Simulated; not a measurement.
4 guesses for GePd2 and where they end

Level of theory: DFT PBE, scalar-relativistic, plane waves, PAW. Settings: cutoff 420 eV, Γ-centred meshes spaced at most about 0.3 Å⁻¹, and about 0.25 Å⁻¹ or finer for metals (2π included), Gaussian smearing. No spin polarisation in the final relaxations.

Each guess was relaxed in cell and atoms at zero pressure, within the symmetry of its start. All energies are static (0 K, no zero-point motion). Coordination counts Ge atoms around Pd (those within 1.25 times the shortest such distance or 1.15 times the sum of covalent radii, 1.27 where that leaves under three; a slash parts the counts of unlike sites).

```tsv
guess	made from	start group	V start (Å³/atom)	end group	V end (Å³/atom)	coordination at the end	gap on mesh (eV)	E over the lowest end (meV/atom)
1	random cell	P-3m1	18.4	P-3m1	15.7	Pd 3	0	88
2	random cell	Fm-3m	20.2	Fm-3m (fluorite)	16.9	Pd 4	0	94
3	random cell	F-43m	18.0	?	?	?	?	?
4	a Materials Project cell	P-62m	15.1	P-62m (Fe2P)	15.4	Pd 4/5	0	0
```

Guess 3 as it starts:

```cif
data_structure
_symmetry_space_group_name_H-M 'F-43m'
_symmetry_Int_Tables_number 216
_cell_length_a 6.0044
_cell_length_b 6.0044
_cell_length_c 6.0044
_cell_angle_alpha 90.000
_cell_angle_beta 90.000
_cell_angle_gamma 90.000
_cell_volume 216.47
loop_
_atom_site_label
_atom_site_type_symbol
_atom_site_symmetry_multiplicity
_atom_site_Wyckoff_symbol
_atom_site_fract_x
_atom_site_fract_y
_atom_site_fract_z
_atom_site_occupancy
Ge1 Ge 4 c 0.25000 0.25000 0.25000 1
Pd1 Pd 4 d 0.25000 0.25000 0.75000 1
Pd2 Pd 4 b 0.50000 0.00000 0.00000 1
```

Question: Predict the end of this guess and its energy over the lowest end.

Answer: It ends in space group F-43m (No. 216), with a = 6.000 Å, 18.0 Å³/atom and no gap. It lies 0.43 eV/atom over the lowest end, above guess 2 and so the highest of the set. Counting Ge atoms around Pd, this end has Pd 4/6 and the lowest (guess 4) has Pd 4/5.

```xyz
3
Lattice="0.0000 3.0001 3.0001 3.0001 0.0000 3.0001 3.0001 3.0001 0.0000" Properties=species:S:1:pos:R:3 pbc="T T T"
Ge    4.5002    4.5002    4.5002
Pd    1.5001    1.5001    1.5001
Pd    3.0001    3.0001    3.0001
```

Energies over the elements count from the elements' standard structures at the same level, with no fitted energy shifts.

Question: Is the lowest end bound against the elements?

Answer: Yes: its formation energy is −0.53 eV/atom. A negative formation energy is needed for stability but isn't enough: competing phases decide.

The k mesh leaves some 4 meV/atom of noise in the energy of each metallic cell. Cells relaxed within their symmetry can be saddle points. Some types were kept out of the candidates beforehand, so the set may lack a known form.

The Fe2P-type end is clearly the lowest of the four, in line with the structure known for Pd2Ge, while the order of guesses 1 and 2 is not resolved. Energy rises with volume across the set, which suggests that efficient packing, with good Pd–Ge d–p overlap and Pd–Pd contact, decides the ranking.

The Ge count around Pd alone does not: guess 3 has the highest count, 4/6, yet lies 0.43 eV/atom up. Its six-coordinate Pd sits half a cube edge from Ge, too far for strong bonding, so only the other Pd bonds closely to Ge. In fluorite, by contrast, every Pd has four close Ge neighbours and each Ge has eight close Pd. Guess 3 cannot repair this, because all its atoms occupy positions fixed by symmetry and only the cell edge can relax.

Even so, its energy remains below that of the elements, so the mixing of Pd with Ge is favourable even in a poor arrangement, and a negative formation energy says little about which structure is right.

Time and hardware: 4 of the runs behind this (PBE cell relaxation; inputs of 3 to 9 atoms) took 41 s to 5.1 min of wall time each, on one thread of Arm Neoverse V2. Launch command: `dft run input.yaml --threads 1 --pin off --max-ram 2560MiB --backend cpu --events-out ev --progress --plain --runs-dir out`. The hosts were shared with other jobs. The program was a development build.
